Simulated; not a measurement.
Theory: DFT PBE, scalar-relativistic, plane waves, PAW. All cells share a 420 eV cutoff and Γ-centred k meshes spaced at most about 0.3 Å⁻¹ (2π included). No spin polarisation.

These are static total energies at zero pressure.

Two relaxed structures of Lu2SiO5:

A.

Space group Cmcm (No. 63). a = 3.959 Å, b = 10.574 Å, c = 9.938 Å, α = 90.00°, β = 90.00°, γ = 90.00°
| atom | site | symmetry | x | y | z |
| --- | --- | --- | --- | --- | --- |
| Lu | 8f | m.. | 0.5000 | 0.3588 | 0.0748 |
| Si | 4c | m2m | 0.0000 | 0.1693 | 0.2500 |
| O | 8f | m.. | 0.0000 | 0.0544 | 0.1257 |
| O | 8f | m.. | 0.0000 | 0.2865 | 0.3891 |
| O | 4c | m2m | 0.5000 | 0.2100 | 0.2500 |

B.

Space group Cmc2_1 (No. 36). a = 14.822 Å, b = 5.279 Å, c = 5.363 Å, α = 90.00°, β = 90.00°, γ = 90.00°
| atom | site | symmetry | x | y | z |
| --- | --- | --- | --- | --- | --- |
| Lu | 8b | 1 | 0.1775 | 0.7052 | 0.0795 |
| Si | 4a | m.. | 0.0000 | 0.1937 | 0.9277 |
| O | 4a | m.. | 0.0000 | 0.9589 | 0.1431 |
| O | 8b | 1 | 0.0909 | 0.3613 | 0.9349 |
| O | 8b | 1 | 0.2309 | 0.9916 | 0.8201 |

Problem. Which form is favoured at zero pressure, and by what margin per atom?

Solution. B is lower, by 139 meV/atom. A has space group Cmcm (No. 63), 13.0 Å³/atom and a gap of 3.66 eV on its mesh; B has space group Cmc2_1 (No. 36), 13.1 Å³/atom and a gap of 3.61 eV. Counting O atoms around Lu and Si (those within 1.25 times the shortest such distance or 1.15 times the sum of covalent radii, 1.27 where that leaves under three; a plus sign parts nearer from farther groups), A has Lu 6, Si 4+2 and B has Lu 6, Si 4. In A, around Lu lie 4 O at 2.13–2.19 Å, 2 O at 2.35–2.40 Å and 3 Si at 3.24–3.31 Å; Si is surrounded by 2 O at 1.73 Å, 2 O at 1.86 Å, 2 O at 2.03 Å and 6 Lu at 3.24–3.31 Å; around O on a site of symmetry m lie 1 Si at 1.73 Å and 2 Lu at 2.13–2.19 Å; 2 more sites not described. In B, Lu has 6 O at 2.14–2.35 Å, 1 O at 2.97 Å and 1 Si at 3.27 Å; Si has 4 O at 1.61–1.73 Å and 2 Lu at 3.27 Å; O on a site of symmetry m is surrounded by 2 Si at 1.69–1.73 Å; 2 more sites not described. Both come from invented guesses. The lowest form computed isn't among them: it has space group C2/c (No. 15), 13.3 Å³/atom, is reached from a Materials Project cell and lies 120 meV/atom below the best shown.

Kohn–Sham gaps at this level usually fall short of measured ones. Cells relaxed within their symmetry can be saddle points. Some types were kept out of the candidates beforehand, so the set may lack a known form.
